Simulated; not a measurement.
The system is LaAl2.

```
La Al
1.0
     0.00000    4.06446    4.06446
     4.06446    0.00000    4.06446
     4.06446    4.06446    0.00000
La Al
2 4
Direct
  0.75000 0.75000 0.75000
  0.50000 0.50000 0.50000
  0.12500 0.12500 0.62500
  0.12500 0.62500 0.12500
  0.62500 0.12500 0.12500
  0.12500 0.12500 0.12500
```

The cell comes from a database or a generator and needn't be the stable form of this composition.

* Program: an electronic-structure code
* Task: single point
* Functional: PBE
* Potentials or basis: built-in PAW
* Cutoff: 420 eV (not typed: the program's choice for these potentials)
* k mesh: 6 × 6 × 6
* Occupations: fermi-dirac, width 0.05 eV
* Spin: no spin polarisation

On this cell: pressure 0.5 GPa; largest force zero by symmetry; band gap on the k mesh none (metal or under the smearing width).

The same run follows on a disturbed copy (atoms moved at random, drawn with an rms of 0.05 Å):

```
CELL_PARAMETERS angstrom
0.00000 4.06446 4.06446
4.06446 0.00000 4.06446
4.06446 4.06446 0.00000
ATOMIC_POSITIONS crystal
La 0.75430 0.73357 0.75426
La 0.50224 0.50011 0.49529
Al 0.12112 0.12695 0.63113
Al 0.12008 0.61910 0.12508
Al 0.61774 0.12599 0.12828
Al 0.12679 0.12537 0.12773
```

Problem. What changes?

Solution. The energy (extrapolated to zero smearing) moves by +4.7 meV/atom; pressure 0.6 GPa; largest force 0.374 eV/Å; band gap on the k mesh none (metal or under the smearing width).

Forces on the atoms (eV/Å):
```
La   0.247 -0.213  0.183
La   0.074  0.036 -0.131
Al  -0.175  0.042 -0.087
Al   0.134  0.044  0.187
Al  -0.131  0.139  0.034
Al  -0.149 -0.048 -0.187
```

Stress tensor (GPa, compression positive):
```
 0.59 -0.18  0.18
-0.18  0.54 -0.07
 0.18 -0.07  0.57
```

Timing: of two timed runs behind this (PBE single point; inputs of 6 atoms), the shorter took 2.7 s of wall time and the longer 26 s, on 2 threads of Arm Neoverse V1. Launch command: `dft run input.yaml --threads 2 --pin off --max-ram 5120MiB --backend cpu --events-out ev --progress --plain --runs-dir out`. The hosts were shared with other jobs. The program was a development build.
